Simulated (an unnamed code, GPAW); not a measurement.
## A script for CaYAlO4 (GLLB-SC)

These are simulated results from GPAW 26.7.0, not measurements. The cell began as a database structure and was relaxed with r2SCAN in plane waves (unnamed code). It may be hypothetical. All runs are without spin polarisation.

It is tetragonal, I4mm (No. 107); a = 3.639 Å, c = 11.801 Å in the conventional setting, 11.16 Å³ an atom. Ca is surrounded by 9 O at 2.23–2.59 Å; Y is surrounded by 9 O at 2.23–2.59 Å; Al is surrounded by 6 O at 1.82–2.04 Å; O is surrounded by 1 Al at 2.04 Å and 1 Ca at 2.23 Å and 4 Y at 2.59 Å; O is surrounded by 1 Al at 1.94 Å and 1 Y at 2.23 Å and 4 Ca at 2.59 Å; O is surrounded by 2 Al at 1.82 Å and 2 Y at 2.43 Å and 2 Ca at 2.53 Å.

GLLB-SC is a model potential. Its fundamental gap is the Kohn-Sham gap plus a derivative discontinuity, which the script evaluates at the band edges among the listed k points. Its total energy isn't variational and serves nothing here.

The script, run.py:

```python
import json
from ase import Atoms
from gpaw import GPAW, PW, FermiDirac

atoms = Atoms(['Ca', 'Y', 'Al', 'O', 'O', 'O', 'O'],
              cell=[[-1.81946754, 1.81946754, 5.90065584], [1.81946754, -1.81946754, 5.90065584], [1.81946754, 1.81946754, -5.90065584]],
              scaled_positions=[[0.64345986, 0.64345986, 0.0], [0.358748994, 0.358748994, 0.0], [0.00563528, 0.00563528, 0.0], [0.832656763, 0.832656763, 0.0], [0.170008084, 0.170008084, 0.0], [0.99474501, 0.49474501, 0.5], [0.49474501, 0.99474501, 0.5]],
              pbc=True)
calc = GPAW(mode=PW(400), xc='GLLBSC', kpts={'size': (6, 6, 6), 'gamma': True},
            occupations=FermiDirac(0.02), maxiter=100, legacy_gpaw=True, txt='gpaw.txt')
atoms.calc = calc
res = {'energy': atoms.get_potential_energy(force_consistent=True)}
res['electrons'] = calc.get_number_of_electrons()
res['k'] = calc.get_ibz_k_points().tolist()
res['levels'] = [calc.get_eigenvalues(kpt=i).tolist() for i in range(len(res['k']))]
points = [[0.0, 0.0, 0.0], [0.0, 0.0, 0.5], [0.25, 0.25, 0.25], [0.0, 0.5, 0.0], [0.5, 0.5, -0.5], [0.27377, 0.72623, -0.27377], [-0.27377, 0.27377, 0.27377], [-0.04754, 0.04754, 0.5], [0.5, 0.5, -0.04754]]
bands = calc.fixed_density(kpts=points, symmetry='off', nbands=round(res['electrons']) // 2 + 6, convergence={'bands': -2}, txt='bands.txt')
res['points'] = [bands.get_eigenvalues(kpt=i).tolist() for i in range(len(points))]
homo, lumo = bands.get_homo_lumo()
potential = calc.hamiltonian.xc.response.calculate_discontinuity_potential(homo, lumo)
res['discontinuity'] = bands.hamiltonian.xc.response.calculate_discontinuity(potential)
json.dump(res, open('results.json', 'w'))
print('free energy (eV):', round(res['energy'], 5))
```

Command: `python run.py`.

The log gpaw.txt, trimmed of paths, versions and times, then the last line on the terminal. An iter line gives the energy in eV and the logarithms of the changes of orbitals (plane waves alone) and density (c: converged):

```
___ ___ ___ _ _ _
 |   |   |_  | | | |

 | | | | | . | | | |

 |__ |  _|___|_____|  26.7.0
 |___|_|

Input parameters:
  kpts: {gamma: True,
         size: (6, 6, 6)}
  maxiter: 100
  mode: {ecut: 400.0,
         name: pw}
  occupations: {fixmagmom: False,
                name: fermi-dirac,
                width: 0.02}
  xc: GLLBSC

System changes: positions, numbers, cell, pbc, initial_charges, initial_magmoms

Initialize ...

species:
  Ca:
    name:    Calcium
    Z:       20.0
    valence: 10
    core:    10
    charge:  0.0  # [|e|]
    compensation charges:
      type: gauss
      rc: 0.37  # [Å]
      lmax: 2
    cutoffs:
      filter: 2.10  # [Å]
      core: 1.17  # [Å]
    projectors
    | kind |    occ | energy [eV] | rcut [Å] |

    |------|--------|-------------|----------|

    |   3s |  2.000 |     -47.199 |    1.175 |

    |   4s |  2.000 |      -5.401 |    1.175 |

    |   3p |  6.000 |     -27.958 |    1.154 |

    |    p |        |      -0.747 |    1.154 |

    |    d |        |       0.000 |    0.937 |

    Using partial waves for Ca as LCAO basis

  Y:
    name:    Yttrium
    Z:       39.0
    valence: 11
    core:    28
    charge:  0.0  # [|e|]
    compensation charges:
      type: gauss
      rc: 0.40  # [Å]
      lmax: 2
    cutoffs:
      filter: 2.39  # [Å]
      core: 1.70  # [Å]
    projectors
    | kind |    occ | energy [eV] | rcut [Å] |

    |------|--------|-------------|----------|

    |   4s |  2.000 |     -47.003 |    1.328 |

    |   5s |  2.000 |      -4.028 |    1.328 |

    |   4p |  6.000 |     -27.024 |    1.318 |

    |   5p |  0.000 |      -1.279 |    1.318 |

    |   4d |  1.000 |      -2.018 |    1.286 |

    |    d |        |      25.193 |    1.286 |

    Using partial waves for Y as LCAO basis

  Al:
    name:    Aluminium
    Z:       13.0
    valence: 3
    core:    10
    charge:  0.0  # [|e|]
    compensation charges:
      type: gauss
      rc: 0.34  # [Å]
      lmax: 2
    cutoffs:
      filter: 1.91  # [Å]
      core: 2.36  # [Å]
    projectors
    | kind |    occ | energy [eV] | rcut [Å] |

    |------|--------|-------------|----------|

    |   3s |  2.000 |      -7.950 |    1.085 |

    |   3p |  1.000 |      -3.225 |    1.085 |

    |    s |        |      19.261 |    1.085 |

    |    p |        |      23.986 |    1.085 |

    |    d |        |       0.000 |    1.085 |

    Using partial waves for Al as LCAO basis

  O:
    name:    Oxygen
    Z:       8.0
    valence: 6
    core:    2
    charge:  0.0  # [|e|]
    compensation charges:
      type: gauss
      rc: 0.21  # [Å]
      lmax: 2
    cutoffs:
      filter: 1.17  # [Å]
      core: 0.83  # [Å]
    projectors
    | kind |    occ | energy [eV] | rcut [Å] |

    |------|--------|-------------|----------|

    |   2s |  2.000 |     -28.986 |    0.688 |

    |   2p |  4.000 |     -13.358 |    0.598 |

    |    s |        |      -1.774 |    0.688 |

    |    p |        |      13.853 |    0.598 |

    |    d |        |       0.000 |    0.619 |

    Using partial waves for O as LCAO basis

Reference energy: -125248.182100  # eV

Spin-paired calculation

Convergence criteria:
 Maximum [total energy] change in last 3 cyles: 0.0005 eV / valence electron
[... 16 lines left out ...]
216 k-points: 6 x 6 x 6 Monkhorst-Pack grid + [1/12,1/12,1/12]
30 k-points in the irreducible part of the Brillouin zone
       k-points in crystal coordinates                weights
   0:     0.00000000    0.00000000    0.00000000          1/216
   1:     0.16666667   -0.16666667    0.00000000          4/216
   2:     0.16666667   -0.16666667    0.16666667          4/216
   3:     0.16666667    0.00000000    0.00000000          8/216
   4:     0.16666667    0.16666667   -0.16666667          2/216
   5:     0.33333333   -0.33333333    0.00000000          4/216
   6:     0.33333333   -0.33333333    0.16666667          8/216
   7:     0.33333333   -0.33333333    0.33333333          4/216
   8:     0.33333333   -0.16666667    0.00000000         16/216
   9:     0.33333333   -0.16666667    0.16666667          8/216
          ...
  29:     0.50000000    0.50000000    0.50000000          1/216

Wave functions: Plane wave expansion
  Cutoff energy: 400.000 eV
  Number of coefficients (min, max): 1400, 1436
  Pulay-stress correction: 0.000000 eV/Ang^3 (de/decut=0.000000)
  Using FFTW library
  ScaLapack parameters: grid=1x1, blocksize=None
  Wavefunction extrapolation:
    Improved wavefunction reuse through dual PAW basis

Occupation numbers: Fermi-Dirac:
  width: 0.0200  # eV

Eigensolver
   Davidson(niter=2)

Densities:
  Coarse grid: 30*30*30 grid
  Fine grid: 60*60*60 grid
  Total Charge: 0.000000

Density mixing:
  Method: separate
  Backend: msr1
  Linear mixing parameter: 0.05
  old densities: 10
  Width of damping distribution: 1.1
  Damping of long wavelength oscillations: 20

Hamiltonian:
  XC and Coulomb potentials evaluated on a 60*60*60 grid
  Using the GLLBSC Exchange-Correlation functional
  External potential:
    NoExternalPotential

XC parameters: GLLBSC functional being used consists of
  -----------------------------------------------------------------------
  | Weight | Module     | Description                                   |

  -----------------------------------------------------------------------
  |  1.000 | SCREENING  | GGA_X_PBE_SOL with 2 nearest neighbor stencil |

  |  1.000 | RESPONSE   | eps=0.0500 eV                                 |

  |  1.000 | XC         | GGA_C_PBE_SOL with 2 nearest neighbor stencil |

  -----------------------------------------------------------------------

Total number of cores used: 1

Number of atoms: 7
Number of atomic orbitals: 38
Number of bands in calculation: 33
Number of valence electrons: 48
Bands to converge: occupied

... initialized

Initializing position-dependent things.

Density initialized from atomic densities
Creating initial wave functions:
  33 bands from LCAO basis set
Positions:
   0 Ca    -0.000000    0.000000    7.593670    ( 0.0000,  0.0000,  0.0000)
   1 Y      0.000000   -0.000000    4.233709    ( 0.0000,  0.0000,  0.0000)
   2 Al     0.000000   -0.000000    0.066504    ( 0.0000,  0.0000,  0.0000)
   3 O     -0.000000    0.000000    9.826442    ( 0.0000,  0.0000,  0.0000)
   4 O     -0.000000    0.000000    2.006318    ( 0.0000,  0.0000,  0.0000)
   5 O     -0.000000    1.819468    5.838640    ( 0.0000,  0.0000,  0.0000)
   6 O      1.819468   -0.000000    5.838640    ( 0.0000,  0.0000,  0.0000)

Unit cell:
           periodic     x           y           z      points  spacing
  1. axis:    yes   -1.819468    1.819468    5.900656    30     0.1159
  2. axis:    yes    1.819468   -1.819468    5.900656    30     0.1159
  3. axis:    yes    1.819468    1.819468   -5.900656    30     0.0858

  Lengths:   6.437287   6.437287   6.437287
  Angles:  147.163729 147.163729  47.121415

Effective grid spacing dv^(1/3) = 0.1425

iter:   1   -63.796213
iter:   2   -60.863109   -0.77  -0.88
iter:   3   -48.579348   -0.32  -0.91
iter:   4   -48.146797   -1.29  -1.33
iter:   5   -48.216380   -1.62  -1.46
iter:   6   -47.224012   -2.00  -1.76
iter:   7   -46.790795   -2.17  -2.08
iter:   8   -47.050080   -2.44  -2.19
iter:   9   -46.985769   -3.08  -2.76
iter:  10   -47.011887   -3.40  -3.20
iter:  11   -46.996118   -3.90  -3.28
iter:  12   -46.995381c  -4.30  -3.79
iter:  13   -46.995394c  -4.73  -3.69
iter:  14   -46.995978c  -5.25  -4.45c
iter:  15   -46.996495c  -5.66  -4.37c
iter:  16   -46.996265c  -6.19  -4.62c
iter:  17   -46.995602c  -6.51  -4.54c
iter:  18   -46.994575c  -7.26  -4.53c
iter:  19   -46.994841c  -8.23c -4.76c

Converged after 19 iterations.

Energy contributions relative to reference atoms: (reference = -125248.182100)

Kinetic:        +38.522808
Potential:      -21.095955
External:        +0.000000
XC:             -62.820294
Entropy (-ST):   -0.000000
Local:           -1.601400
SIC:             +0.000000
--------------------------
Free energy:    -46.994841
Extrapolated:   -46.994841

GLLBSC response reference energy: 4.48899 eV (from HOMO)

Showing only first 2 kpts
 Kpt  Band  Eigenvalues  Occupancy
  0    22      4.14627    2.00000
  0    23      4.14770    2.00000
  0    24     10.16867    0.00000
  0    25     10.28754    0.00000

  1    22      4.03417    2.00000
  1    23      4.14089    2.00000
  1    24     10.65036    0.00000
  1    25     11.03211    0.00000

Fermi level: 5.42099

Gap: 5.053 eV
Transition (v -> c):
  (s=0, k=15, n=23, [0.33, 0.33, 0.17]) -> (s=0, k=29, n=24, [0.50, 0.50, 0.50])
Direct/indirect transitions are different
Direct gap: 5.576 eV
Transition at: (s=0, k=29, n=23, [0.50, 0.50, 0.50])

free energy (eV): -46.99484
```

The gap in the log is over the mesh alone; results.json adds the listed points. GLLB-SC gives a gap of 6.74 eV (5.040 eV Kohn-Sham over the listed points plus 1.703 eV discontinuity). On the same cell, plane-wave PBE (unnamed code, 10×10×10 k points and the special points) gives a gap of 3.58 eV and r2SCAN a gap of 4.09 eV; on shared hosts these took about 21 and 60 core-seconds on the 7-atom cell. Semilocal gaps usually lie below measured ones.

Spin-orbit coupling is left out.
